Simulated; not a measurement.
# InTe: enthalpy against pressure

InTe, Pm-3m, a = 3.883 Å. The structure is a COD entry; whether it is the stable form wasn't checked. The program: PBE, PAW, 420 eV, Γ-centred 12×12×12 mesh on 2 atoms, Gaussian smearing 0.10 eV; no spin polarisation. Cell and atoms are relaxed at each pressure, and no other structure is tried, so the rows at high pressure may lie past a change of phase. y is the enthalpy over the state at zero pressure; there V0 = 29.276 Å³/atom. The pressures are the targets, met within 0.07 GPa.

| P (GPa) | y (eV/atom) |
| --- | --- |
| -1.0 | -0.1855 |
| 0.0 | 0.0000 |
| 1.0 | 0.1805 |
| 4.0 | 0.6979 |
| 12.0 | ? |
| 25.0 | 3.7833 |
| 50.0 | 6.8912 |
| 90.0 | 11.2435 |

Task: Fit y = c1 P + c2 P² + c3 P³ to the other rows, say what c1 and c2 mean, and predict the missing value.

Result: Least squares on the rows shown. y = 0.17078 P − 0.00085100 P² + 3.7953×10⁻⁶ P³. Since dH/dP = V, c1 is V0: 0.17078 eV/GPa × 160.2 = 27.359 Å³ against 29.276; c2 = −V0/(2B0) gives B0 = 100 GPa, where a Birch–Murnaghan fit to the volumes of the same runs (not shown) gives 37 GPa. The volume falls by 44 % over the range, most steeply at the start, which a cubic can't follow: here c1 isn't V0 and c2 doesn't give B0. Above P = −c2/(3 c3) = 75 GPa the cubic's slope, the volume, would rise with pressure, so the form fails there. With a term in P⁴ added, the coefficient of P becomes 0.1811, 6 % more, which shows how far this figure hangs on the form. At P = 12.0 the fit asked for gives 1.9334 eV/atom. The run gave 1.9573 eV/atom, so the fit is 0.0239 eV/atom too low, within twice the rms miss on the fitted rows (0.0148 eV/atom).

The mesh isn't the same in all rows (12×12×12, 14×14×14).

Cost: 8 of the runs behind this (inputs of 2 atoms) needed 14 to 31 s of wall time each (median 23 s), on one thread of Arm Neoverse V2 (where recorded). Of these: PBE cell relaxation, 14 s. Some hosts were shared, so the times are rough. The program was a development build.
